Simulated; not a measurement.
# TiO2: a faulty run and its cure

The input below was meant for crystalline TiO2, with r2SCAN, plane waves and PAW.

```yaml
crystal:
  lattice:
    - [2.706034, -2.706655, 0.0]
    - [2.706034, 2.706655, 0.0]
    - [-2.633531, 0.0, 4.796637]
  atoms:
    - { symbol: Ti, position: [2.0477, 1.9807, 1.1992] }
    - { symbol: Ti, position: [0.7309, -1.9807, 3.5975] }
    - { symbol: O, position: [-0.6205, -0.6563, 3.2001] }
    - { symbol: O, position: [3.399, 0.6563, 1.5966] }
    - { symbol: O, position: [2.0823, -0.6563, 3.9949] }
    - { symbol: O, position: [0.6963, 0.6563, 0.8018] }
basis:
  ecutwfc: 500
kpoints:
  mp_grid: { grid: [6, 6, 4] }
hamiltonian:
  xc: r2scan
scf:
  occupations: { method: gaussian, width: 0.1 }
  max_iter: 75
output:
  forces: true
  stress: true
  eigenvalues: true
```

Command:

```bash
dft run input.yaml --threads 1 --pin off --max-ram 2560MiB --backend cpu --events-out ev --progress --plain --runs-dir out
```

From the log (HF is the Harris–Foulkes energy, dr2 the density residual in eV):

```text
Pseudopotential: Ti, paw, valence charge 12, recommended cutoff 500 eV (meta_gga)
Pseudopotential: O, paw, valence charge 6, recommended cutoff 500 eV (meta_gga)
Crystal: 6 atoms, lattice volume = 70.264 Å³
Basis set: ecut = 500 eV, 1741 PW (Γ), exchange–correlation on 120×120×160 points (64 copies of the dense FFT grid, shifted against one another)
Bands: 30, of which v1, the nominal top of the filled ones, is band 24 counted from 1 (23 counted from 0)
Symmetry: 1 space group operations
Space group: P1 (ITA 1), of the structure as read, at distance tolerance 4.1e-5 Å
k-points: 76 of 144 (time reversal used)
PAW frozen core: Ti, regenerated for the run's functional (the file was generated under x = pbe(κ = 0.804, μ = 0.2195), c = pbe(β = 0.0667))
PAW frozen core: O, regenerated for the run's functional (the file was generated under x = pbe(κ = 0.804, μ = 0.2195), c = pbe(β = 0.0667))
Initial density: superposition of atomic densities, corrected by the library's trained network
SCF iter   1: HF=-7275.087672 eV  Δρ=2.71e-2  dr2=4.71e-1  dr2_τ=5.72e-1
SCF iter   2: HF=-7275.296724 eV  Δρ=1.60e-2  dr2=1.48e-1  dr2_τ=2.12e-2
SCF iter   3: HF=-7275.268396 eV  Δρ=5.58e-3  dr2=2.17e-2  dr2_τ=8.69e-4
SCF iter   4: HF=-7275.266876 eV  Δρ=1.17e-3  dr2=8.08e-4  dr2_τ=7.16e-5
SCF iter   5: HF=-7275.266863 eV  Δρ=2.87e-4  dr2=5.06e-5  dr2_τ=3.58e-6
SCF iter   6: HF=-7275.266893 eV  Δρ=1.13e-4  dr2=8.38e-6  dr2_τ=3.71e-7
SCF iter   7: HF=-7275.266896 eV  Δρ=2.82e-5  dr2=4.54e-7  dr2_τ=2.64e-8
SCF iter   8: F=-7275.266896 eV  HF=-7275.266896 eV  Δρ=7.47e-6  dr2=3.62e-8  dr2_τ=2.32e-9
SCF 1 converged in 8 iterations: F = -7275.266896 eV  dr2 = 3.62e-8
SCF converged after 8 iterations
Free energy (F): -7275.266896 eV
E sigma→0 (E₀):  -7275.258715 eV
Entropy (-TS):   -0.016361 eV (-2.727 meV/atom)
Fermi energy:    10.629590 eV
--- Forces (eV/Å), atoms counted from 1 ---
  atom   1  Ti    -0.71664987     0.18194365    -1.34171997
  atom   2  Ti     0.71254880    -0.18245178     1.34207068
  atom   3  O      2.32573556    -5.94934971     1.98480842
  atom   4  O     -2.32042359     5.94344974    -1.97569927
  atom   5  O     -0.30217270     4.03203216    -2.84339984
  atom   6  O      0.30095412    -4.02562713     2.83393356
--- Stress (GPa, compression-positive) ---
        3.683157      -5.313551       0.196348
       -5.313557      19.875072     -23.497863
        0.196357     -23.497858      40.191416
  P = ⅓ Tr σ = 21.2499 GPa (212.499 kbar)
```

Task: Which fault does the input hold?
A. Fixed occupations on a metal
B. A total moment locked at a wrong value
C. Cartesian positions typed as fractional ones
D. A relaxation cut at too few steps
E. A charge on a gapped cell under fixed occupations

Result: C. The positions, taken modulo the cell, no longer form the crystal. The cure is fractional positions.

The change to the input (which also takes the mesh and smearing and iteration limit of the reference run):

```diff
 crystal:
   atoms:
-    - { symbol: Ti, position: [2.0477, 1.9807, 1.1992] }
-    - { symbol: Ti, position: [0.7309, -1.9807, 3.5975] }
-    - { symbol: O, position: [-0.6205, -0.6563, 3.2001] }
-    - { symbol: O, position: [3.399, 0.6563, 1.5966] }
-    - { symbol: O, position: [2.0823, -0.6563, 3.9949] }
-    - { symbol: O, position: [0.6963, 0.6563, 0.8018] }
+    - { symbol: Ti, position: [0.13411, 0.86589, 0.25] }
+    - { symbol: Ti, position: [0.86589, 0.13411, 0.75] }
+    - { symbol: O, position: [0.331221, 0.088755, 0.667149] }
+    - { symbol: O, position: [0.668779, 0.911245, 0.332851] }
+    - { symbol: O, position: [0.911245, 0.668779, 0.832851] }
+    - { symbol: O, position: [0.088755, 0.331221, 0.167149] }
 kpoints:
-  mp_grid: { grid: [6, 6, 4] }
+  mp_grid: { grid: [8, 8, 6] }
 scf:
-  occupations: { method: gaussian, width: 0.1 }
-  max_iter: 75
+  occupations: { method: gaussian, width: 0.02 }
```

Result of the mended run: a pressure of -6.36 GPa, a gap on the mesh of 2.44 eV. The faulty run's energy lay 2.89 eV per atom higher.

The mended run took 44 s on 1 thread of Arm Neoverse V1 (shared host), peak memory 0.63 GiB.